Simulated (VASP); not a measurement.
Wanted: the native input for a VASP 6.6.1 run.

```yaml
Task: optical spectrum
Functional: revPBE
Potentials_or_basis: VASP PAW PBE potentials, release 64 (Pt, Cu_pv)
Cutoff: 520 eV
k_mesh: 11 × 11 × 11
Occupations: methfessel-paxton, width 0.2 eV
Spin: no spin polarisation
Further_INCAR_settings: ALGO = Normal; EDIFF = 1e-07; NBANDS = 62
```

The structure of CuPt lies in POSCAR:

```
CuPt
1.0
    1.3802239866      0.7968726902      4.3003094872
   -1.3802239866      0.7968726902      4.3003094872
    0.0000000000     -1.5937453804      4.3003094872
Pt Cu
1 1
Direct
    0.5000000000      0.5000000000      0.5000000000
    0.0000000000      0.0000000000      0.0000000000
```

The cell comes from a database or a generator and needn't be the stable form of this composition.

The cell isn't the ideal one: volume scaled by 1.04.

These files were run (other wordings do the same):

INCAR

```
SYSTEM = CuPt
ALGO = Normal
CSHIFT = 0.1
EDIFF = 1E-7
ENCUT = 520
GGA = RE
ISIF = 2
ISMEAR = 1
LASPH = .True.
LCHARG = .False.
LOPTICS = .True.
LREAL = .False.
LWAVE = .False.
NBANDS = 62
NEDOS = 1000
NELM = 80
PREC = Accurate
SIGMA = 0.2
```

KPOINTS

```
k-points
0
Gamma
  11 11 11
  0 0 0
```

Potentials or basis: VASP PAW PBE potentials, release 64 (Pt, Cu_pv).

Launch:

```console
$ cat potpaw_PBE.64/Pt/POTCAR potpaw_PBE.64/Cu_pv/POTCAR > POTCAR
$ mpirun -np 1 vasp_std > vasp.out
```

Results of the run:

```yaml
Pressure: -0.5 GPa
Band_gap_on_the_k_mesh: none (metal or under the smearing width)
```

Caveat: spectra need much finer meshes, so this one isn't converged; independent-particle spectra lack excitons; the intraband (Drude) part of a metal's response may be missing; the PAW data sets were made with another functional, which shifts forces and pressure a little.

It took 13 min on 1 thread of Intel(R) Xeon(R) Platinum 8375C CPU @ 2.90GHz (Ice Lake), with other jobs on the host, peak memory 0.47 GiB.
